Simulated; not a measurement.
The system is ZrSiO4 (Zircon).

```xyz
12
Lattice="-3.3035 3.3035 2.9910 3.3035 -3.3035 2.9910 3.3035 3.3035 -2.9910" Properties=species:S:1:pos:R:3 pbc="T T T"
Zr    0.0000    0.0000    0.0000
Zr    0.0000    3.3035    1.4955
Si    0.0000    0.0000    2.9910
Si    3.3035    0.0000    1.4955
O     2.0885    3.3035    1.0750
O     3.3035   -1.2150    2.5705
O     1.2150    0.0000    4.0660
O     3.3035    1.2150    2.5705
O     2.0885    0.0000    0.4205
O     0.0000    1.2150    1.9160
O     4.5185    0.0000    0.4205
O     3.3035    2.0885   -1.0750
```

```yaml
Program: an electronic-structure code
Task: single point
Functional: PBE
Potentials_or_basis: built-in PAW
Cutoff: "420 eV (not typed: the program's choice for these potentials)"
k_mesh: 6 × 6 × 6
Occupations: fermi-dirac, width 0.05 eV
Spin: no spin polarisation
```

On this cell: pressure 6.7 GPa; largest force 0.327 eV/Å; band gap on the k mesh 4.74 eV, indirect (least direct gap 4.97 eV).

The same run follows on a disturbed copy (atoms moved at random, drawn with an rms of 0.05 Å):

```
CELL_PARAMETERS angstrom
-3.30350 3.30350 2.99100
3.30350 -3.30350 2.99100
3.30350 3.30350 -2.99100
ATOMIC_POSITIONS crystal
Zr 0.99566 0.99453 0.99486
Zr 0.73653 0.24579 0.49790
Si 0.49394 0.49507 0.00085
Si 0.24482 0.74850 0.50570
O 0.68408 0.49568 0.81706
O 0.24707 0.93549 0.31940
O 0.67973 0.86437 0.18450
O 0.63167 0.93568 0.70006
O 0.07510 0.38991 0.32499
O 0.50851 0.32425 0.19213
O 0.06089 0.75163 0.69304
O 0.14529 0.33006 0.82989
```

Q: What does the disturbed cell give?

A: The energy moves by +34.2 meV/atom; pressure 6.7 GPa; largest force 3.373 eV/Å; band gap on the k mesh 4.80 eV, indirect (least direct gap 5.08 eV).

Forces in eV/Å, atoms in the order of the input:
```
Zr   1.159  0.669  0.005
Zr  -0.512  0.947  0.605
Si  -0.005  1.325  2.454
Si   0.338  0.760  1.288
O    0.777  0.044 -1.030
O    0.110  1.239 -0.947
O   -0.053  0.129 -0.234
O    0.177 -2.991 -1.551
O   -0.205 -0.051 -0.300
O   -0.211  0.063 -0.090
O   -1.330  0.030  1.313
O   -0.244 -2.164 -1.512
```

Stress tensor (GPa, compression positive):
```
5.96 0.01 1.24
0.01 7.43 0.99
1.24 0.99 6.58
```

A k mesh can miss the band edges.

Of two timed runs behind this (PBE single point; inputs of 12 atoms), the shorter took 3.2 s of wall time and the longer 18 s, on 4 threads of Arm Neoverse V1. Launch command: `dft run input.yaml --threads 4 --pin off --max-ram 10240MiB --backend cpu --events-out ev --progress --plain --runs-dir out`. The hosts were shared, and the program was a development build.
